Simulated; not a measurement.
Zn₂SeS (R3m) from a database structure, relaxed with r2SCAN. The symmetry is R3m (No. 160, trigonal); a = 3.908 Å, c = 19.162 Å in the conventional setting, 21.12 Å³ an atom. Zn is surrounded by 1 S at 2.33 Å and 3 Se at 2.42 Å; Zn is surrounded by 3 S at 2.37 Å and 1 Se at 2.45 Å; Se is surrounded by 4 Zn at 2.42–2.45 Å; S is surrounded by 4 Zn at 2.33–2.37 Å.

The axes x, y and z are those of this cell:
```yaml
crystal:
  lattice:
    - [1.95392, 1.12810, 6.38727]
    - [-1.95392, 1.12810, 6.38727]
    - [0.00000, -2.25619, 6.38727]
  atoms:
    - { symbol: Zn, position: [0.00377, 0.00377, 0.00377] }
    - { symbol: Zn, position: [0.49639, 0.49639, 0.49639] }
    - { symbol: Se, position: [0.62444, 0.62444, 0.62444] }
    - { symbol: S, position: [0.12539, 0.12539, 0.12539] }
```

Unstrained: PBE gives a direct gap of 1.485 eV at Γ. With r2SCAN the gap is 2.035 eV and direct, at Γ. HSE06 gives a direct gap of 2.618 eV at Γ. Meshes: PBE 8×8×8, r2SCAN 8×8×8, HSE06 6×6×6. Strains are changes of length per length. After each strain the atoms were relaxed again with r2SCAN within the symmetry that the strain leaves, so tilts or polar shifts that break it weren't tested; points keep the names that they have in the unstrained zone. No spin polarisation and no zero-point or thermal motion.

Task: Estimate what uniaxial +2.3 % along z, other directions held does to the gap.

Result: PBE: the gap goes from 1.485 to 1.336 eV (-0.149 eV); with r2SCAN the top three valence levels at Γ, grouped 2+1 from the top over 203 meV, become 2+1 over 347 meV. r2SCAN: the gap goes from 2.035 to 1.879 eV (-0.156 eV). HSE06: the gap goes from 2.618 to 2.453 eV (-0.165 eV). The r2SCAN energy rises by 4.5 meV an atom.

Task: Apply uniaxial +4.0 % along x, other directions held. How far does the gap move, against the unstrained cell?

Result: PBE: the gap goes from 1.485 to 1.276 eV (-0.209 eV); with r2SCAN the top three valence levels at Γ, grouped 2+1 from the top over 203 meV, become 1+1+1 over 187 meV. r2SCAN: the gap goes from 2.035 to 1.811 eV (-0.224 eV). HSE06: the gap goes from 2.618 to 2.386 eV (-0.232 eV). The r2SCAN energy rises by 12.2 meV an atom.

Task: Apply isotropic -2.67 % on every length. How far does the gap move, against the unstrained cell?

Result: PBE: the gap goes from 1.485 to 1.795 eV (+0.310 eV); with r2SCAN the top three valence levels at Γ, grouped 2+1 from the top over 203 meV, become 2+1 over 221 meV. r2SCAN: the gap goes from 2.035 to 2.361 eV (+0.326 eV). HSE06: the gap goes from 2.618 to 2.955 eV (+0.337 eV). The r2SCAN energy rises by 32.9 meV an atom.

Task: Apply isotropic -0.58 % on every length. How far does the gap move, against the unstrained cell?

Result: PBE: the gap goes from 1.485 to 1.552 eV (+0.067 eV). r2SCAN: the gap goes from 2.035 to 2.106 eV (+0.071 eV). HSE06: the gap goes from 2.618 to 2.692 eV (+0.074 eV). The r2SCAN energy rises by 1.4 meV an atom.

The runs are scalar-relativistic, without spin-orbit coupling.

The splittings at Γ are without spin-orbit coupling, which regroups them where it is of like size or larger.

Wall times with 4 atoms in the input: PBE single point (5 runs), 5.2 to 12 s each; r2SCAN single point (5 runs), 11 to 30 s each; HSE06 single point (5 runs), 3.1 to 4.5 min each. They ran on 4 threads of Arm Neoverse V1. Launch command: `dft run input.yaml --threads 4 --pin off --max-ram 4608MiB --backend cpu --events-out ev --progress --plain --runs-dir out`. This isn't a like-for-like benchmark. The hosts were shared with other jobs. The program was a development build.
